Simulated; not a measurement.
A plane-wave DFT run (scalar-relativistic PAW potentials unless the input names others): input and command.

```yaml
crystal:
  lattice:
    - [-1.53942953, 1.53942953, 5.11877305]
    - [1.53942953, -1.53942953, 5.11877305]
    - [1.53942953, 1.53942953, -5.11877305]
  atoms:
    - { symbol: Li, position: [0.64517055, 0.64517055, 0.0] }
    - { symbol: Li, position: [0.35482945, 0.35482945, 0.0] }
    - { symbol: H, position: [0.83666128, 0.83666128, 0.0] }
    - { symbol: H, position: [0.16333872, 0.16333872, 0.0] }
    - { symbol: Pd, position: [0.0, 0.0, 0.0] }
basis:
  ecutwfc: 420
kpoints:
  mp_grid: { grid: [18, 18, 18] }
hamiltonian:
  xc: pbe
scf:
  occupations: { method: gaussian, width: 0.1 }
  mixing: { algorithm: broyden, beta: 1.5, ndim: 1, preconditioner: none }
  max_iter: 60
output:
  forces: true
  eigenvalues: true
  stress: true
relax:
  adjacent_minimum: "off"
  f_tol: 0.01
  max_steps: 80
  cell: { stress_tol: 0.05 }
```

```bash
dft run input.yaml --threads 1 --pin off --max-ram 2560MiB --backend cpu --events-out ev --progress --plain --runs-dir out
```

**Question.** Will this input run?

**Answer.** The program refuses it, because of mixing far too strong (scf.mixing: not typed → {"algorithm": "broyden", "beta": 1.5, "ndim": 1, "preconditioner": "none"}). Without that key it is accepted.

Abridged log:
```
Error: invalid value for `scf.mixing.beta`: must be finite and in (0, 1]; got 1.5
```